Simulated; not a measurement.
Below is a relaxed structure of Hf2S. The cell was found from a structure generator's guess, not taken from experiment.

These are results of DFT PBE, scalar-relativistic, plane waves, PAW, not measurements. Cutoff 420 eV, Γ-centred mesh, Gaussian smearing, no spin polarisation.

```xyz
3
Lattice="3.2024 0.0000 0.0000 -1.6012 2.7734 0.0000 0.0000 0.0000 7.7903" Properties=species:S:1:pos:R:3 pbc="T T T"
Hf    0.0000    0.0000    6.2404
Hf    0.0000    0.0000    1.5499
S     0.0000    0.0000    3.8951
```

Formation energies are uncorrected and refer to the elements' standard structures at the same level.

Question: Find its symmetry and describe it.

Answer: P6/mmm (No. 191). Conventional cell: a = 3.202 Å, c = 7.790 Å. Hf has 1 S at 2.35 Å and 7 Hf at 3.10–3.20 Å; S has 2 Hf at 2.35 Å.

Question: How far does it lie from the elements in energy?

Answer: +0.12 eV/atom. It can't be a ground state, since the elements alone are lower.

Question: Is it a metal?

Answer: Yes, bands cross the Fermi level on the 18×18×6 mesh.

The last run used an 18×18×6 mesh (in the run's order of axes) for its 3-atom cell and Gaussian smearing of 0.10 eV. These runs have no spin–orbit coupling, which can matter for Hf. The reference form of S is held partly by dispersion forces, which this level lacks. A structure relaxed within its symmetry needn't be a true minimum. Another cell of Hf2S relaxed alike, in P6_3/mmc (a Materials Project cell), lies 1.14 eV/atom lower, so this cell isn't the stable form at this level.

Wall times, where recorded: PBE single point (3 atoms), 2.5 s; PBE cell relaxation (3 runs, 3 to 6 atoms), 15 s to 3.2 min each. They ran on one thread of Intel Xeon Platinum 8259CL (Skylake/Cascade Lake). Launch command: `dft run input.yaml --threads 1 --pin off --max-ram 2560MiB --backend cpu --events-out ev --progress --plain --runs-dir out`. This isn't a like-for-like benchmark. The hosts were shared with other jobs. The program was a development build.
